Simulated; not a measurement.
# Stress against strain in NbN

```xyz
4
Lattice="2.9670 0.0000 0.0000 -1.4835 2.5695 0.0000 0.0000 0.0000 5.5380" Properties=species:S:1:pos:R:3 pbc="T T T"
Nb    0.0000    1.7130    1.3845
Nb    1.4835    0.8565    4.1535
N     0.0000    0.0000    0.0000
N     0.0000    0.0000    2.7690
```

Atoms are numbered in the order listed.

The cell comes from COD entry 1539168, which wasn't checked; take it as a given geometry.

Computed with DFT, PBE, all-electron LAPW, scalar-relativistic.

Settings: a Γ-centred 14×14×7 k mesh, Fermi–Dirac smearing of 0.05 eV, basis error target 0.5 meV/atom, no spin polarisation.

The strain is applied along the Cartesian axes of the cell as listed (γ is the engineering shear, twice εxy = εyz = εzx). Fractional coordinates are held (clamped ions).

σ is the change of stress from the unstrained cell, whose pressure is 5.42 GPa (positive in compression); in σ tension is positive, so slopes are stress–strain coefficients at that pressure. In a metal the k mesh adds noise.

Only quantities that a quadratic follows smoothly over the whole series are listed; rougher ones are left out.

| γ | σxy (GPa) | σyz (GPa) |
| --- | --- | --- |
| -0.0300 | -6.45 | -6.48 |
| -0.0200 | -4.27 | -4.27 |
| -0.0100 | -2.12 | -2.10 |
| 0.0000 | 0.00 | 0.00 |
| 0.0200 | 3.99 | 3.99 |
| 0.0300 | 5.81 | 5.85 |

(1) Fit the series and read off the stiffness at zero strain.

(2) One run, at γ = 0.0100, is withheld. Predict its row.

Answers

(1) Least-squares fits y = p0 + p1 x + p2 x² to the rows give σxy (GPa): p1 = 205, p2 = -340; σyz (GPa): p1 = 206, p2 = -350.

(2) The fits give 2.00, 2.02; the run gave 2.05, 2.03.

Cost: 7 timed runs behind this (inputs of 4 atoms) took 1.7 to 8.4 min of wall time each (median 5.9 min), on one thread of various Arm Neoverse and Intel Xeon processors. Launch command: `dft run input.yaml --threads 1 --pin off --max-ram 4096MiB --backend cpu --events-out ev --progress --plain --runs-dir out`. The hosts were shared with other jobs. The program was a development build.
